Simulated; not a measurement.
# TlF: a single-point run

Wanted: a converged single-point run for TlF, and a check of what comes out. The structure is shown as the input types it.

Computed with an electronic-structure code (density functional or hybrid calculation with the settings of its input, plane waves (as first typed), unless a step's input says otherwise).

3 further runs of the same task are left out: 3 that didn't finish.

### 1 The structure to begin with

It takes space group Fm-3m (No. 225, cubic). The conventional cell has a = 5.513 Å, b = 5.513 Å, c = 5.513 Å, α = 90.00°, β = 90.00°, γ = 90.00°. Tl (site symmetry m-3m) is surrounded by 6 F at 2.76 Å. F (site symmetry m-3m) has 6 Tl at 2.76 Å as nearest neighbours.

Coordinates:

```cif
data_structure
_symmetry_space_group_name_H-M 'P 1'
_symmetry_Int_Tables_number 1
_cell_length_a 3.8983
_cell_length_b 3.8983
_cell_length_c 3.8983
_cell_angle_alpha 120.014
_cell_angle_beta 120.014
_cell_angle_gamma 89.975
_cell_volume 41.88
loop_
_atom_site_label
_atom_site_type_symbol
_atom_site_fract_x
_atom_site_fract_y
_atom_site_fract_z
_atom_site_occupancy
Tl1 Tl 0.00000 0.00000 0.00000 1
F1 F 0.50000 0.50000 0.00000 1
```

### 2 The calculation

Input file input.yaml:

```yaml
crystal:
  lattice:
    - [-1.9487157938, 1.9487157938, 2.7570823206]
    - [1.9487157938, -1.9487157938, 2.7570823206]
    - [1.9487157938, 1.9487157938, -2.7570823206]
  atoms:
    - { symbol: Tl, position: [0.0, 0.0, 0.0] }
    - { symbol: F, position: [0.5, 0.5, 0.0] }
kpoints:
  mp_grid: { grid: [6, 6, 6] }
hamiltonian:
  xc: pbesol
scf:
  occupations: { method: fixed }
  n_extra_bands: 4
  max_iter: 85
output:
  forces: true
  stress: true
  eigenvalues: true
basis:
  ecutrho_ratio: 1
```

Run with:

```
$ dft run input.yaml --threads 4 --pin off --max-ram 3686MiB --backend cpu --events-out ev --progress --plain --runs-dir out
```

Q: Will this input give a usable result? If not, why, and what should change?

The run converged and reported no error, with warnings (cutoff below recommended). Its log warns: «basis.ecutrho_ratio = 1 (ecutrho = 420 eV) is below the records' recommended 1680 eV»

Look at the input: basis.ecutrho_ratio is 1. The density cutoff must be at least four times the energy cutoff of the waves.

To check: delete basis.ecutrho_ratio (the default then holds).

Timing: of two timed runs behind this (inputs of 2 atoms), the shorter took 0.52 s of wall time and the longer 0.57 s, on 4 threads of Arm Neoverse V1. For example: PBEsol single point, 0.52 s. The hosts were shared, so the times are rough. The program was a development build.
